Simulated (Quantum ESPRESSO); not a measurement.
# Cu2O (Pn-3m) in Quantum ESPRESSO: notebook, part 2 of 2

Quantum ESPRESSO 7.5. Earlier steps stand in the parts before.

### 3 Dielectric tensor, PBE

File pw.in:

```
&CONTROL
  calculation = 'scf'
  prefix = 'pwscf'
  outdir = './tmp'
  pseudo_dir = './pseudo'
  tprnfor = .true.
  tstress = .true.
  disk_io = 'low'
/
&SYSTEM
  ibrav = 0
  nat = 6
  ntyp = 2
  ecutwfc = 56
  ecutrho = 448
  nbnd = 57
  occupations = 'smearing'
  smearing = 'fd'
  degauss = 0.00367493
/
&ELECTRONS
  conv_thr = 1.2d-09
  electron_maxstep = 120
  mixing_beta = 0.5
/
ATOMIC_SPECIES
Cu    63.5460 cu_pbe_v1.2.uspp.F.UPF
O     15.9990 o_pbe_v1.2.uspp.F.UPF
CELL_PARAMETERS angstrom
   4.2600000000    0.0000000000    0.0000000000
   0.0000000000    4.2600000000    0.0000000000
   0.0000000000    0.0000000000    4.2600000000
ATOMIC_POSITIONS crystal
Cu     0.2500000000    0.2500000000    0.2500000000
Cu     0.2500000000    0.7500000000    0.7500000000
Cu     0.7500000000    0.7500000000    0.2500000000
Cu     0.7500000000    0.2500000000    0.7500000000
O      0.0000000000    0.0000000000    0.0000000000
O      0.5000000000    0.5000000000    0.5000000000
K_POINTS automatic
6 6 6 0 0 0
```

File relax.in:

```
&CONTROL
  calculation = 'vc-relax'
  prefix = 'pwscf'
  outdir = './tmp'
  pseudo_dir = './pseudo'
  tprnfor = .true.
  tstress = .true.
  disk_io = 'low'
  nstep = 40
  forc_conv_thr = 0.0001
  etot_conv_thr = 1d-06
/
&SYSTEM
  ibrav = 0
  nat = 6
  ntyp = 2
  ecutwfc = 56
  ecutrho = 448
  nbnd = 57
  occupations = 'smearing'
  smearing = 'fd'
  degauss = 0.00367493
/
&ELECTRONS
  conv_thr = 1.2d-09
  electron_maxstep = 120
  mixing_beta = 0.5
/
&IONS
  ion_dynamics = 'bfgs'
/
&CELL
  cell_dynamics = 'bfgs'
  press = 0
  press_conv_thr = 0.2
/
ATOMIC_SPECIES
Cu    63.5460 cu_pbe_v1.2.uspp.F.UPF
O     15.9990 o_pbe_v1.2.uspp.F.UPF
CELL_PARAMETERS angstrom
   4.2600000000    0.0000000000    0.0000000000
   0.0000000000    4.2600000000    0.0000000000
   0.0000000000    0.0000000000    4.2600000000
ATOMIC_POSITIONS crystal
Cu     0.2500000000    0.2500000000    0.2500000000
Cu     0.2500000000    0.7500000000    0.7500000000
Cu     0.7500000000    0.7500000000    0.2500000000
Cu     0.7500000000    0.2500000000    0.7500000000
O      0.0000000000    0.0000000000    0.0000000000
O      0.5000000000    0.5000000000    0.5000000000
K_POINTS automatic
6 6 6 0 0 0
```

File scf2.in:

```
&CONTROL
  calculation = 'scf'
  prefix = 'pwscf'
  outdir = './tmp'
  pseudo_dir = './pseudo'
  tprnfor = .true.
  tstress = .true.
  disk_io = 'low'
/
&SYSTEM
  ibrav = 0
  nat = 6
  ntyp = 2
  ecutwfc = 56
  ecutrho = 448
  nbnd = 57
  occupations = 'fixed'
/
&ELECTRONS
  conv_thr = 1d-13
  electron_maxstep = 120
  mixing_beta = 0.5
  startingpot = 'file'
  startingwfc = 'file'
/
ATOMIC_SPECIES
Cu    63.5460 cu_pbe_v1.2.uspp.F.UPF
O     15.9990 o_pbe_v1.2.uspp.F.UPF
CELL_PARAMETERS angstrom
   4.3000612516    0.0000000000    0.0000000000
   0.0000000000    4.3000612516    0.0000000000
   0.0000000000    0.0000000000    4.3000612516
ATOMIC_POSITIONS crystal
Cu     0.2500000000    0.2500000000    0.2500000000
Cu     0.2500000000    0.7500000000    0.7500000000
Cu     0.7500000000    0.7500000000    0.2500000000
Cu     0.7500000000    0.2500000000    0.7500000000
O      0.0000000000    0.0000000000    0.0000000000
O      0.5000000000    0.5000000000    0.5000000000
K_POINTS automatic
6 6 6 0 0 0
```

File ph.in:

```
dielectric of Cu2O
&INPUTPH
  prefix = 'pwscf'
  outdir = './tmp'
  tr2_ph = 1d-18
  fildyn = 'dyn'
  niter_ph = 90
  alpha_mix(1) = 0.7
  epsil = .true.
  trans = .false.
  zeu = .true.
/
0.0000000000 0.0000000000 0.0000000000
```

Potentials or basis: GBRV 1.5 PBE.

The run is started by

```sh
> OMP_NUM_THREADS=1 mpirun -n 4 pw.x -nk 4 -in pw.in > pw.out
> OMP_NUM_THREADS=1 mpirun -n 4 pw.x -nk 4 -in relax.in > relax.out
> OMP_NUM_THREADS=1 mpirun -n 4 pw.x -nk 4 -in scf2.in > scf2.out
> OMP_NUM_THREADS=1 mpirun -n 4 ph.x -nk 4 -in ph.in > ph.out
```

pw.out:

```text
This program is part of the open-source Quantum ESPRESSO suite
     for quantum simulation of materials; please cite
[... 6 lines left out ...]
     using ibrav=0 with symmetry is DISCOURAGED, use correct ibrav instead

     K-points division:     npool     =       4
     Subspace diagonalization in iterative solution of the eigenvalue problem:
     a serial algorithm will be used

     G-vector sticks info
     --------------------
     sticks:   dense  smooth     PW     G-vecs:    dense   smooth      PW
     Sum        2313    1153    349                83599    29423    4801

     Using Slab Decomposition

     bravais-lattice index     =            0
     lattice parameter (alat)  =       8.0502  a.u.
     unit-cell volume          =     521.7055 (a.u.)^3
[... 485 lines left out ...]
     7.3464   7.3464   7.3464   8.0372   8.0372   8.2890   8.2890   8.2890
     8.6303   8.6303   8.6303   8.8182   8.8182   8.8182   8.9728   8.9728
     9.6277  10.0117  10.0117  10.0117  12.9882  12.9882  12.9882  15.4681
    15.4681  15.4681  17.6354  18.2581  24.4471  24.4471  25.5334  25.5334
    25.5334

     the Fermi energy is    10.9178 ev

!    total energy              =   -1679.61822973 Ry
     estimated scf accuracy    <          1.0E-09 Ry
     smearing contrib. (-TS)   =      -0.00000486 Ry
     internal energy E=F+TS    =   -1679.61822487 Ry

     The total energy is F=E-TS. E is the sum of the following terms:
     one-electron contribution =   -1301.33840310 Ry
     hartree contribution      =     691.88881383 Ry
     xc contribution           =    -169.79119512 Ry
     ewald contribution        =    -900.37744048 Ry

     convergence has been achieved in  24 iterations

     Forces acting on atoms (cartesian axes, Ry/au):

     atom    1 type  1   force =     0.00000000    0.00000000    0.00000000
     atom    2 type  1   force =    -0.00000000    0.00000000   -0.00000000
     atom    3 type  1   force =    -0.00000000   -0.00000000   -0.00000000
     atom    4 type  1   force =    -0.00000000    0.00000000   -0.00000000
     atom    5 type  2   force =     0.00000000    0.00000000    0.00000000
     atom    6 type  2   force =     0.00000000    0.00000000    0.00000000

     Total force =     0.000000     Total SCF correction =     0.000000

     Computing stress (Cartesian axis) and pressure

          total   stress  (Ry/bohr**3)                   (kbar)     P=       36.15
   0.00024575   0.00000000   0.00000000           36.15        0.00        0.00
   0.00000000   0.00024575   0.00000000            0.00       36.15        0.00
   0.00000000   0.00000000   0.00024575            0.00        0.00       36.15

=------------------------------------------------------------------------------=
   JOB DONE.
=------------------------------------------------------------------------------=
```

relax.out:

```text
This program is part of the open-source Quantum ESPRESSO suite
     for quantum simulation of materials; please cite
[... 6 lines left out ...]
     using ibrav=0 with symmetry is DISCOURAGED, use correct ibrav instead

     K-points division:     npool     =       4
[... 510 lines left out ...]
   0.00000808   0.00000000   0.00000000            1.19        0.00        0.00
   0.00000000   0.00000808   0.00000000            0.00        1.19        0.00
   0.00000000   0.00000000   0.00000808            0.00        0.00        1.19

=------------------------------------------------------------------------------=
   JOB DONE.
=------------------------------------------------------------------------------=
```

scf2.out:

```text
This program is part of the open-source Quantum ESPRESSO suite
     for quantum simulation of materials; please cite
[... 6 lines left out ...]
     using ibrav=0 with symmetry is DISCOURAGED, use correct ibrav instead

     K-points division:     npool     =       4
[... 403 lines left out ...]
   0.00000786   0.00000000   0.00000000            1.16        0.00        0.00
   0.00000000   0.00000786   0.00000000            0.00        1.16        0.00
   0.00000000   0.00000000   0.00000786            0.00        0.00        1.16

=------------------------------------------------------------------------------=
   JOB DONE.
=------------------------------------------------------------------------------=
```

Wall time 17 min (4 MPI ranks of AMD EPYC 7R43 (Zen 3), shared host); peak memory 0.88 GiB.

What came out:

```
Free energy                             : -22852.4003 eV
Relaxed volume                          : 13.25 Å³/atom
Relaxed cell                            : a = 4.300 Å, b = 4.300 Å, c = 4.300 Å, α = 90.00°, β = 90.00°, γ = 90.00°
Space group after relaxing (to 0.05 Å)  : Pn-3m (No. 224)
Pressure after relaxing                 : 0.1 GPa
Band gap on the k mesh                  : 0.50 eV, direct
Electronic dielectric tensor (diagonal) : 9.42
Born charges (mean of the diagonal)     : Cu +0.81; O -1.69 e
```

The path:
```csv
step,energy change (eV),largest force (eV/Å),pressure (GPa),volume (Å³)
1,0.0000,0.0000,3.62,77.31
2,-0.0209,0.0000,1.17,78.74
3,-0.0236,0.0000,0.09,79.45
4,-0.0237,0.0000,0.01,79.51
5,-0.0237,0.0000,0.01,79.51
```

Final structure:
```xyz
6
Lattice="4.3001 0.0000 0.0000 0.0000 4.3001 0.0000 0.0000 0.0000 4.3001" Properties=species:S:1:pos:R:3 pbc="T T T"
Cu    1.0750    1.0750    1.0750
Cu    1.0750    3.2250    3.2250
Cu    3.2250    3.2250    1.0750
Cu    3.2250    1.0750    3.2250
O     0.0000    0.0000    0.0000
O     2.1500    2.1500    2.1500
```

Levels at points of the mesh, in eV from the valence-band top:
```
              k point  band 42  band 43  band 44  band 45  band 46  band 47
   (0.00, 0.00, 0.00)     0.00     0.00     0.00     0.50     1.29     1.29
  (0.00, 0.00, -0.50)    -1.18    -0.37    -0.37     2.20     2.20     4.21
 (0.00, -0.50, -0.50)    -1.19    -0.63    -0.63     1.89     1.89     3.78
(-0.50, -0.50, -0.50)    -0.55    -0.55    -0.55     2.45     2.45     2.45
```

Electronic dielectric tensor:
```
9.42 0.00 0.00
0.00 9.42 0.00
0.00 0.00 9.42
```

Born effective charge tensors (e):
atom 1, Cu
```
0.81 0.43 0.43
0.43 0.81 0.43
0.43 0.43 0.81
```
atom 2, Cu
```
 0.81 -0.43 -0.43
-0.43  0.81  0.43
-0.43  0.43  0.81
```
atom 3, Cu
```
 0.81  0.43 -0.43
 0.43  0.81 -0.43
-0.43 -0.43  0.81
```
atom 4, Cu
```
 0.81 -0.43  0.43
-0.43  0.81 -0.43
 0.43 -0.43  0.81
```
atom 5, O
```
-1.69  0.00  0.00
 0.00 -1.69  0.00
 0.00  0.00 -1.69
```
atom 6, O
```
-1.69  0.00  0.00
 0.00 -1.69  0.00
 0.00  0.00 -1.69
```

Caveat: the mesh is thin for the dielectric tensor, Born charges and intensities, which usually come out too large; the gap is small at this level, which inflates the dielectric constant; on a mesh that holds Γ this program's dielectric tensor can be off by some percent beyond the error of the mesh; the Born charges break their sum rule by 0.14 e, a sign of too thin a mesh.

### 4 How close it comes

Step 2. Measured gap of Cu2O: 2.17 eV (direct; quoted in “Importance of surface oxygen vacancies for ultrafast hot carrier relaxation and transport in Cu2O”, 2021, arxiv:2103.03167). This calculation gives 0.43 eV (-1.74 eV). So large a miss can be the level of theory's own, or it may mean another phase, state or a wrong row. The value is that of PBE, without temperature or zero-point motion. Semilocal functionals fall short of measured gaps as a rule.

Step 3. Against the measured gap of Cu2O, 2.17 eV (direct; quoted in “Importance of surface oxygen vacancies for ultrafast hot carrier relaxation and transport in Cu2O”, 2021, arxiv:2103.03167), the calculated 0.50 eV is off by -1.67 eV. So large a miss can be the level of theory's own, or it may mean another phase, state or a wrong row. The value is that of PBE on a finite k mesh, which can miss the band edges, without temperature or zero-point motion. Semilocal functionals fall short of measured gaps as a rule.
